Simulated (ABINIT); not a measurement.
# TiMo (Cmmm) in ABINIT: phonons with PBE

Aim: the phonons of TiMo with PBE.

Everything below comes from runs of ABINIT 10.8.3 (patched build). Logs are shortened: lines on timing, memory, paths and dates and some standing lists are left out, and cuts for length are marked. The log counts tension as positive stress, the text compression.

### Step 1. The undisturbed crystal

It takes space group Cmmm (No. 65, orthorhombic). The conventional cell has a = 3.187 Å, b = 4.721 Å, c = 4.251 Å, α = 90.00°, β = 90.00°, γ = 90.00°. Mo (site symmetry mmm) is surrounded by 4 Ti at 2.66 Å and 4 Mo at 2.85 Å. Around Ti (site symmetry mmm) lie 4 Mo at 2.66 Å and 4 Ti at 2.85 Å.

The cell comes from a database or a generator and needn't be the stable form of this composition.

### Step 2. Phonons, PBE (cell relaxed at zero pressure by an earlier run)

run.abi reads:

```
# Datasets
ndtset 2

# Pseudopotentials
pp_dirpath "./"
pseudos "Mo.GGA_PBE-JTH.xml, Ti.GGA_PBE-JTH.xml"

# Structure
acell 2.8141972103 2.8141972103 4.35207615 Angstrom
rprim
     0.5583994413    -0.8295722174     0.0000000000
     0.5583994413     0.8295722174     0.0000000000
     0.0000000000     0.0000000000     1.0000000000
ntypat 2
znucl 42 22
natom 2
typat 1 2
chkprim 0
chksymtnons 0
tolsym 1.0e-6
xred
            0.0            0.0            0.0
            1/2            1/2            1/2

# Plane-wave basis
ecut 15.0
pawecutdg 30.0
pawxcdev 0
ecutsm 0.5

# k points
ngkpt 12 12 8
nshiftk 1
shiftk 0.0 0.0 0.0

# Exchange and correlation
ixc 11

# Bands and occupations
nband 21
occopt 3
tsmear 0.00367493

# SCF cycle
nstep 80

# Output
prteig 0
prtebands 0
prtwf 0
prtden 0
prtpot 0

# Dataset 1: ground state
kptopt1 1
tolvrs1 1.0e-11
prtwf1 1
tolwfr1 1.0e-14
nbdbuf1 4
nline1 6

# Dataset 2: response at q = 0 to atomic displacements
rfphon2 1
rfatpol2 1 2
rfdir2 1 1 1
getwfk2 1
kptopt2 2
nqpt2 1
qpt2 0.0 0.0 0.0
tolvrs2 1.0e-9
```

mrgddb.in reads:

```
merged_DDB
TiMo
2
runo_DS1_DDB
runo_DS2_DDB
```

anaddb.abi reads:

```
ddb_filepath "merged_DDB"
output_file "anaddb.abo"
outdata_prefix "ana"
asr 1
chneut 0
dipdip 0
dieflag 0
enunit 0
eivec 1
nph1l 1
qph1l 0.0 0.0 0.0 1.0
```

Potentials or basis: JTH PAW PBE v2.0.

Launch:

```sh
$ abinit run.abi > log 2>&1
$ mrgddb < mrgddb.in > mrgddb.log 2>&1
$ anaddb anaddb.abi > anaddb.log 2>&1
```

run.abo:

```text
.Version 10.8.3 of ABINIT
 DATASET    1 : space group Cm m m (# 65); Bravais oC (1-face-center ortho.)
================================================================================
 Values of the parameters that define the memory need for DATASET  1.
     intxc =       0    ionmov =       0      iscf =      17    lmnmax =      18
     lnmax =       6     mgfft =      30  mpssoang =       3    mqgrid =    3001
     natom =       2  nloc_mem =       2    nspden =       1   nspinor =       1
    nsppol =       1      nsym =       8    n1xccc =       1    ntypat =       2
    occopt =       3   xclevel =       2
       mpw =         609          nfft =       12000          nkpt =         215
 PAW method is used; the additional fine FFT grid is defined by:
   mgfftf=        45    nfftf =     40500
================================================================================
================================================================================

 DATASET    2 : space group Cm m m (# 65); Bravais oC (1-face-center ortho.)
================================================================================
 Values of the parameters that define the memory need for DATASET  2 (RF).
     intxc =       0      iscf =       7    lmnmax =      18     lnmax =       6
     mgfft =      30  mpssoang =       3    mqgrid =    3001     natom =       2
  nloc_mem =       2    nspden =       1   nspinor =       1    nsppol =       1
      nsym =       8    n1xccc =       1    ntypat =       2    occopt =       3
   xclevel =       2
      nfft =       12000          nkpt =         580
================================================================================
================================================================================

--------------------------------------------------------------------------------
------------- Echo of variables that govern the present computation ------------
--------------------------------------------------------------------------------
 -outvars: echo values of preprocessed input variables --------
            acell      5.3180619918E+00  5.3180619918E+00  8.2242320026E+00 Bohr
              amu      9.59400000E+01  4.78800000E+01
          chkprim           0
      chksymtnons           0
             ecut      1.50000000E+01 Hartree
           ecutsm      5.00000000E-01 Hartree
           getwfk1          0
           getwfk2          1
             iscf1         17
             iscf2          7
                       outvar_i_n : Printing only first  50 k-points.
              ixc          11
           jdtset        1    2
                       outvar_i_n : Printing only first  50 k-points.
           kptopt1          1
           kptopt2          2
         kptrlatt       12    0    0      0   12    0      0    0    8
          kptrlen      6.38167439E+01
            natom           2
            nband1         21
            nband2         21
           nbdbuf1          4
           nbdbuf2          2
           ndtset           2
            ngfft          20      20      30
          ngfftdg          30      30      45
             nkpt1        215
             nkpt2        580
            nline1          6
            nline2          4
             nqpt1          0
             nqpt2          1
            nstep          80
             nsym           8
           ntypat           2
                       prtocc : prtvol=0, do not print more k-points.
                       prtocc : prtvol=0, do not print more k-points.
           occopt           3
        optdriver1          0
        optdriver2          1
        pawecutdg      3.00000000E+01 Hartree
         pawxcdev           0
           prtden           0
        prtebands           0
           prteig           0
            prtwf1          1
            prtwf2          0
           rfphon1          0
           rfphon2          1
            rprim      5.5839944130E-01 -8.2957221740E-01  0.0000000000E+00
                       5.5839944130E-01  8.2957221740E-01  0.0000000000E+00
                       0.0000000000E+00  0.0000000000E+00  1.0000000000E+00
          spgroup          65
           tolsym      1.00000000E-06
           tolvrs1     1.00000000E-11
           tolvrs2     1.00000000E-09
           tolwfr1     1.00000000E-14
           tolwfr2     0.00000000E+00
           tsmear      3.67493000E-03 Hartree
            typat      1  2
           useylm           1
                       outvars : Printing only first  50 k-points.
           xangst      0.0000000000E+00  0.0000000000E+00  0.0000000000E+00
[... 181 lines left out ...]
'-kT*entropy'       : -3.03934063956987E-03
total_energy        : -1.27502028640692E+02
total_energy_eV     : -3.46950694848799E+03
...

--- !EnergyTermsDC
iteration_state     : {dtset: 1, }
comment             : '"Double-counting" decomposition of free energy'
band_energy         : -1.39983836674168E+01
Ewald energy        : -1.02797265183133E+02
psp_core            :  6.41911963428752E+00
xc_dc               : -2.00144147947842E+01
PAW spherical_terms :  2.89195454674547E+00
internal            : -1.27498989464301E+02
'-kT*entropy'       : -3.03934063956987E-03
total_energy_dc     : -1.27502028804941E+02
total_energy_dc_eV  : -3.46950695295743E+03
...

--- !EnergyTermsWithPAWCore
iteration_state     : {dtset: 1, }
comment             : 'Components of total free energy, including PAW core contributions'
Total energy        : -4.90283707908313E+03
Total energy DC     : -4.90283707924738E+03
Total energy (eV)   : -1.33412993460048E+05
Total energy DC (eV): -1.33412993464518E+05
...

 Cartesian components of stress tensor (hartree/bohr^3)
  sigma(1 1)= -5.82369688E-05  sigma(3 2)=  0.00000000E+00
  sigma(2 2)=  6.89478860E-07  sigma(3 1)=  0.00000000E+00
  sigma(3 3)=  1.34338471E-05  sigma(2 1)=  0.00000000E+00

-Cartesian components of stress tensor (GPa)         [Pressure=  4.3262E-01 GPa]
- sigma(1 1)= -1.71339078E+00  sigma(3 2)=  0.00000000E+00
- sigma(2 2)=  2.02851684E-02  sigma(3 1)=  0.00000000E+00
- sigma(3 3)=  3.95237426E-01  sigma(2 1)=  0.00000000E+00

================================================================================
== DATASET  2 ==================================================================

--- !DatasetInfo
iteration_state: {dtset: 2, }
dimensions: {natom: 2, nkpt: 580, mband: 21, nsppol: 1, nspinor: 1, nspden: 1, mpw: 610, }
cutoff_energies: {ecut:  15.0, pawecutdg:  30.0, }
electrons: {nelect:   2.60000000E+01, charge:   0.00000000E+00, occopt:   3.00000000E+00, tsmear:   3.67493000E-03, }
meta: {optdriver: 1, rfphon: 1, }
...

 mkfilename : getwfk/=0, take file _WFK from output of DATASET   1.

 Exchange-correlation functional for the present dataset will be:
  GGA: Perdew-Burke-Ernzerhof functional - ixc=11
  J.P.Perdew, K.Burke, M.Ernzerhof, PRL 77, 3865 (1996)

 Real(R)+Recip(G) space primitive vectors, cartesian coordinates (Bohr,Bohr^-1):
 R(1)=  2.9696028 -4.4117165  0.0000000  G(1)=  0.1683727 -0.1133346  0.0000000
 R(2)=  2.9696028  4.4117165  0.0000000  G(2)=  0.1683727  0.1133346  0.0000000
 R(3)=  0.0000000  0.0000000  8.2242320  G(3)=  0.0000000  0.0000000  0.1215919
 Unit cell volume ucvol=  2.1549208E+02 bohr^3
 Angles (23,13,12)=  9.00000000E+01  9.00000000E+01  1.12109639E+02 degrees
 setup1 : take into account q-point for computing boxcut.

 Coarse grid specifications (used for wave-functions):

 getcut: wavevector=  0.0000  0.0000  0.0000  ngfft=  20  20  30
         ecut(hartree)=     15.000   => boxcut(ratio)=   2.09226

 Fine grid specifications (used for densities):

 getcut: wavevector=  0.0000  0.0000  0.0000  ngfft=  30  30  45
         ecut(hartree)=     30.000   => boxcut(ratio)=   2.16986
--------------------------------------------------------------------------------

 ==>  initialize data related to q vector <==

 The list of irreducible perturbations for this q vector is:
    1)    idir= 1    ipert=   1
    2)    idir= 3    ipert=   1
    3)    idir= 1    ipert=   2
    4)    idir= 3    ipert=   2

================================================================================

 The perturbation idir=   2  ipert=   1 is
 symmetric of a previously calculated perturbation.
 So, its SCF calculation is not needed.

 The perturbation idir=   2  ipert=   2 is
 symmetric of a previously calculated perturbation.
 So, its SCF calculation is not needed.

--------------------------------------------------------------------------------
 Perturbation wavevector (in red.coord.)   0.000000  0.000000  0.000000
 Perturbation : displacement of atom   1   along direction   1
 Found     2 symmetries that leave the perturbation invariant.
 symkpt : the number of k-points, thanks to the symmetries,
 is reduced to   370 .
[... 189 lines left out ...]
 2DEtotal=    0.4393374954E+01 Ha. Also 2DEtotal=    0.119549822796E+03 eV
    (2DErelax=    1.9246082561E+02 Ha. 2DEnonrelax=   -1.8806745066E+02 Ha)
    (  non-var. 2DEtotal :    4.3955671052E+00 Ha)

================================================================================

 ---- first-order wavefunction calculations are completed ----

 ==> Compute Derivative Database <==

  Dynamical matrix, in cartesian coordinates,
   if specified in the inputs, asr has been imposed
     j1       j2             matrix element
  dir pert dir pert     real part    imaginary part

   1    1   1    1         0.0581928829         0.0000000000
   1    1   1    2        -0.0581928829         0.0000000000

   2    1   2    1         0.0337501790         0.0000000000
   2    1   2    2        -0.0337501790         0.0000000000
[... 10 lines left out ...]
   3    2   3    1        -0.0627301621         0.0000000000
   3    2   3    2         0.0627301621         0.0000000000

  Phonon wavevector (reduced coordinates) :  0.00000  0.00000  0.00000
 Phonon energies in Hartree :
   0.000000E+00  0.000000E+00  0.000000E+00  7.613605E-04  9.997402E-04
   1.037984E-03
 Phonon frequencies in cm-1    :
   0.000000E+00  0.000000E+00  0.000000E+00  1.670993E+02  2.194176E+02
   2.278112E+02

== END DATASET(S) ==============================================================
================================================================================

 -outvars: echo values of variables after computation  --------
            acell      5.3180619918E+00  5.3180619918E+00  8.2242320026E+00 Bohr
           etotal1    -1.2750202880E+02
           etotal2     4.3933749540E+00
            fcart1    -0.0000000000E+00 -0.0000000000E+00 -0.0000000000E+00
                      -0.0000000000E+00 -0.0000000000E+00 -0.0000000000E+00
            fcart2     0.0000000000E+00  0.0000000000E+00  0.0000000000E+00
                       0.0000000000E+00  0.0000000000E+00  0.0000000000E+00
            rprim      5.5839944130E-01 -8.2957221740E-01  0.0000000000E+00
                       5.5839944130E-01  8.2957221740E-01  0.0000000000E+00
                       0.0000000000E+00  0.0000000000E+00  1.0000000000E+00
           strten1    -5.8236968802E-05  6.8947886047E-07  1.3433847059E-05
                       0.0000000000E+00  0.0000000000E+00  0.0000000000E+00
           strten2     0.0000000000E+00  0.0000000000E+00  0.0000000000E+00
                       0.0000000000E+00  0.0000000000E+00  0.0000000000E+00
           xangst      0.0000000000E+00  0.0000000000E+00  0.0000000000E+00
                       1.5714461499E+00  0.0000000000E+00  2.1760380750E+00
             xred      0.0000000000E+00  0.0000000000E+00  0.0000000000E+00
                       5.0000000000E-01  5.0000000000E-01  5.0000000000E-01
 Calculation completed.
```

Run time: 12 min. Hardware: 1 thread of INTEL XEON PLATINUM 8581C at 2.10GHz (Emerald Rapids), shared host; peak memory 0.68 GiB.

What came out:

| Quantity | Value |
| --- | --- |
| Free energy | -3469.5070 eV |
| Pressure | 0.4 GPa |
| Band gap on the k mesh | none (metal or under the smearing width) |
| Highest phonon frequency at Γ | 228 cm⁻¹ |

Phonon frequencies in cm⁻¹ (negative: imaginary):
| q point | frequencies |
| --- | --- |
| (0.000, 0.000, 0.000) | 0 0 0 167 219 228 |
